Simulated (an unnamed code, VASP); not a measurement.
## GeSe in VASP and in the unnamed code

Contents of INCAR:

```
SYSTEM = GeSe
  PREC = Accurate
  ENCUT = 520
  EDIFF = 1E-6
  ISMEAR = 0
  SIGMA = 0.03
  LREAL = .FALSE.
  LASPH = .TRUE.
  NELM = 100
  ALGO = Normal
  ISIF = 2
  LWAVE = .FALSE.
  LCHARG = .FALSE.
  GGA = PS
  NBANDS = 17
```

The input KPOINTS:

```
regular mesh
0
G
  10 10 10
  0 0 0
```

File POSCAR:

```
GeSe
1.0
    0.0000000000      2.8084536552      2.8084536552
    2.8084536552      0.0000000000      2.8084536552
    2.8084536552      2.8084536552      0.0000000000
Ge Se
1 1
Direct
    0.0000000000      0.0000000000      0.0000000000
    0.4955491521      0.5044508479      0.5044508479
```

Input for the unnamed code:

```yaml
crystal:
  lattice:
    - [0.0, 2.8084536552, 2.8084536552]
    - [2.8084536552, 0.0, 2.8084536552]
    - [2.8084536552, 2.8084536552, 0.0]
  atoms:
    - { symbol: Ge, position: [0.0, 0.0, 0.0] }
    - { symbol: Se, position: [0.4955491521, 0.5044508479, 0.5044508479] }
basis:
  ecutwfc: 420
kpoints:
  mp_grid: { grid: [10, 10, 10] }
hamiltonian:
  xc: pbesol
scf:
  occupations: { method: gaussian, width: 0.03 }
output:
  forces: true
  stress: true
  eigenvalues: true
```

Change from the starting cell: all Se atoms moved +0.025 Å, as atom 2 along Cartesian [1 0 0].

Alike in both runs: task single point; functional PBEsol; k mesh 10 × 10 × 10; occupations gaussian, width 0.03 eV; no spin polarisation.

```csv
,VASP,unnamed code
version,VASP 6.6.1,unnamed code
potentials or method,"VASP PAW PBE potentials, release 64 (Ge_d, Se)","scalar-relativistic, plane waves, PAW"
plane-wave cutoff (eV),520,420
valence electrons in the cell,20,30
```

VASP gave:

```
gap on the k mesh at the Fermi level (eV) : 0.22
least direct gap on the mesh (eV)         : 0.22
pressure (GPa)                            : -1.7
rms of the force components (eV/Å)        : 0.017
```

**Question.** Estimate the unnamed code's values.

**Answer.** gap on the k mesh at the Fermi level (eV): 0.21; least direct gap on the mesh (eV): 0.21; pressure (GPa): -1.9; rms of the force components (eV/Å): 0.017.

Atom by atom the forces differ by 0.000 eV/Å (rms over components). With one functional, cell and mesh, what is left measures potentials, basis and numerics. The two sets of potentials don't hold the same shells in valence.

Caveats: the PAW data sets were made with another functional, which shifts forces and pressure a little (VASP). A k mesh can miss the band edges.

Cost of the runs:

|  | VASP | unnamed code |
| --- | --- | --- |
| wall time | not given | 8.5 s |
| run on | 1 core | 1 thread |
| processor | Intel Xeon Platinum 8488C (Sapphire Rapids) | not recorded |
| launch command | `mpirun -np 1 vasp_std > vasp.out` | `dft run input.yaml --threads 1 --pin off --max-ram 1228MiB --backend cpu --events-out ev --progress --plain --runs-dir out` |

Each time is that of a single run on a shared host, so it is rough. A run may also have computed things that aren't shown. The unnamed code was a development build.
